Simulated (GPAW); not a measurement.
The system is Mg.

```xyz
2
Lattice="3.2093 0.0000 0.0000 -1.6046 2.7793 0.0000 0.0000 0.0000 5.2103" Properties=species:S:1:pos:R:3 pbc="T T T"
Mg    1.6047    0.9264    3.9077
Mg    0.0000    1.8529    1.3026
```

| Quantity | Value |
| --- | --- |
| Program | GPAW 26.7.0 |
| Task | relaxation of cell and atoms |
| Functional | r2SCAN |
| Dispersion | D3(BJ) |
| Potentials or basis | GPAW PAW data sets (gpaw-data 1.2.1) |
| Cutoff | 800 eV |
| Basis | pw |
| k mesh | 7 × 7 × 4 |
| Occupations | fermi-dirac, width 0.05 eV |
| Spin | no spin polarisation |

At the start: pressure -1.6 GPa; volume 23.24 Å³/atom.

**Question.** Where does the relaxation end?

**Answer.** Over 16 steps the energy falls by 10.0 meV/atom and the volume is 22.26 Å³/atom (-4.2 %); space group P6_3/mmc (No. 194, to 0.05 Å).

Step by step:
```csv
step,energy change (eV),largest force (eV/Å),pressure (GPa),volume (Å³)
1,0.0000,0.0001,-1.60,46.47
2,-0.0028,0.0001,-1.48,46.31
3,-0.0076,0.0001,-1.24,46.01
4,-0.0130,0.0000,-0.90,45.58
5,-0.0171,0.0000,-0.47,45.07
6,-0.0189,0.0000,0.02,44.53
7,-0.0189,0.0000,0.49,44.06
8,-0.0190,0.0000,0.49,44.07
9,-0.0190,0.0000,0.46,44.09
10,-0.0191,0.0000,0.43,44.13
11,-0.0193,0.0000,0.39,44.17
12,-0.0194,0.0000,0.35,44.22
13,-0.0196,0.0000,0.29,44.28
14,-0.0198,0.0000,0.23,44.35
15,-0.0199,0.0000,0.16,44.42
16,-0.0201,0.0000,0.08,44.51
```

Final structure:
```yaml
crystal:
  lattice:
    - [3.12132, 0.00000, 0.00000]
    - [-1.56066, 2.70314, 0.00000]
    - [0.00000, 0.00000, 5.27575]
  atoms:
    - { symbol: Mg, position: [0.66667, 0.33333, 0.75000] }
    - { symbol: Mg, position: [0.33333, 0.66667, 0.25000] }
```

Caveat: the real-space grid changes only in steps as the cell moves; the PAW data sets were made with another functional, which shifts forces and pressure a little; pairwise dispersion overbinds metals, which lowers pressure and volume.

The r2SCAN+D3(BJ) cell relaxation behind this (2 atoms in its input) took 23 min of wall time on one thread of Arm Neoverse V1. The host was shared, so the time is rough.
